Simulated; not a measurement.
ScAs:

```xyz
2
Lattice="0.0000 2.7320 2.7320 2.7320 0.0000 2.7320 2.7320 2.7320 0.0000" Properties=species:S:1:pos:R:3 pbc="T T T"
As    2.7320    2.7320    2.7320
Sc    0.0000    0.0000    0.0000
```

- Program: an electronic-structure code
- Task: relaxation of cell and atoms
- Functional: revPBE
- Dispersion: D3(BJ)
- Potentials or basis: all-electron LAPW, scalar-relativistic
- Basis error allowed: 0.001 eV/atom
- k mesh: 8 × 8 × 8
- Occupations: fermi-dirac, width 0.05 eV
- Spin: no spin polarisation

At the start: volume 20.39 Å³/atom.

How do energy, volume and symmetry change on relaxing?

Over 5 steps the energy falls by 12.9 meV/atom and the volume is 19.44 Å³/atom (-4.7 %); space group Fm-3m (No. 225, to 0.05 Å).

Step by step:
```csv
step,energy change (eV),largest force (eV/Å),volume (Å³)
1,0.0000,0.0000,40.78
2,-0.0125,0.0000,37.58
3,-0.0257,0.0000,38.96
4,-0.0258,0.0000,38.87
5,-0.0258,0.0000,38.87
```

Final structure:
```yaml
crystal:
  lattice:
    - [0.00000, 2.68870, 2.68870]
    - [2.68870, 0.00000, 2.68870]
    - [2.68870, 2.68870, 0.00000]
  atoms:
    - { symbol: As, position: [0.50000, 0.50000, 0.50000] }
    - { symbol: Sc, position: [0.00000, 0.00000, 0.00000] }
```

Time and hardware: the revPBE+D3(BJ) cell relaxation behind this (2 atoms in its input) took 16 s of wall time on one thread of Arm Neoverse V2, with a peak memory of 0.29 GiB. Launch command: `dft run input.yaml --threads 1 --pin off --max-ram 3072MiB --backend cpu --events-out ev --progress --plain --runs-dir out`. The host was shared, and the program was a development build.
